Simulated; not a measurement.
**RbGdS$_{2}$: computed DOS**

```
Rb Gd S
1.0
     2.05500    1.18645    7.63333
    -2.05500    1.18645    7.63333
     0.00000   -2.37291    7.63333
Rb Gd S
1 1 2
Direct
  0.00000 0.00000 0.00000
  0.50000 0.50000 0.50000
  0.23200 0.23200 0.23200
  0.76800 0.76800 0.76800
```

Structure: COD 4030796, as refined from experiment and not relaxed.

Semilocal functionals without a Hubbard term describe localised f shells poorly; where the shell is localised, the real material differs.

The magnetic state is the one reached from the start moments; no search over orders was made, so it needn't be the ground state.

Spin–orbit coupling is left out, though it moves levels of the heavy atoms by tenths of an eV or more.

The calculation used an electronic-structure code, DFT, PBE, all-electron LAPW, scalar-relativistic.

Numerical set-up: a Γ-centred 12×12×12 k mesh, Fermi–Dirac smearing of 0.03 eV, basis error target 1 meV/atom, spin-polarised from start moments Gd2 7 μB, ending with a cell moment of 7.00 μB.

States per eV and cell, averaged over 0.6 eV, from -3.4 to 3.6 eV, with energies (bin centres) from the valence-band top; empty bins are left out. The partial columns, the largest 5 alone, are projections on Löwdin-orthogonalised atomic shells (those that the program's projection atoms carry: the occupied ones and, for some elements, an empty d or f shell; other empty shells have no column), summed over atoms of an element and both spins. Weights on diffuse s and p shells depend on that basis and aren't pure angular character.

```
E (eV)  spin-up  spin-down  Gd 4f  S 3p  Gd 5d  Gd 6s  Rb 5s
  -3.2    11.74       0.01  11.45  0.23   0.03   0.02   0.01
  -2.6     1.58       1.48   0.07  2.10   0.42   0.29   0.05
  -2.0     1.93       1.88   0.02  2.93   0.57   0.05   0.10
  -1.4     3.26       3.55   0.08  5.33   1.13   0.04   0.04
  -0.8     2.31       2.98   0.20  4.67   0.21   0.01   0.04
  -0.2     0.86       0.10   0.03  0.87   0.02   0.00   0.01
   1.6     0.00       8.16   7.99  0.02   0.07   0.00   0.01
   2.2     0.23       3.51   3.29  0.15   0.21   0.01   0.02
   2.8     0.94       0.36   0.02  0.13   0.95   0.03   0.05
   3.4     1.00       0.94   0.04  0.16   1.39   0.04   0.10
```

**Question.** Which of the resolved shells contributes most in the top eV of the valence band?

**Answer.** S 3p, with 89 % of all states there; Gd 4f follows with 4 %.

**Question.** Where is the centre of the filled Gd 4f states between -13 eV and the top of the filled states?

**Answer.** -3.34 eV from the valence-band top.

Cost: the run behind this (4 atoms in its input) took 7.6 min of wall time on one thread of Intel Xeon Platinum 8488C (Sapphire Rapids). The command was `dft run input.yaml --threads 1 --pin off --max-ram 6144MiB --backend cpu --events-out ev --progress --plain --runs-dir out`. The host was shared, so the time is rough. The program was a development build.
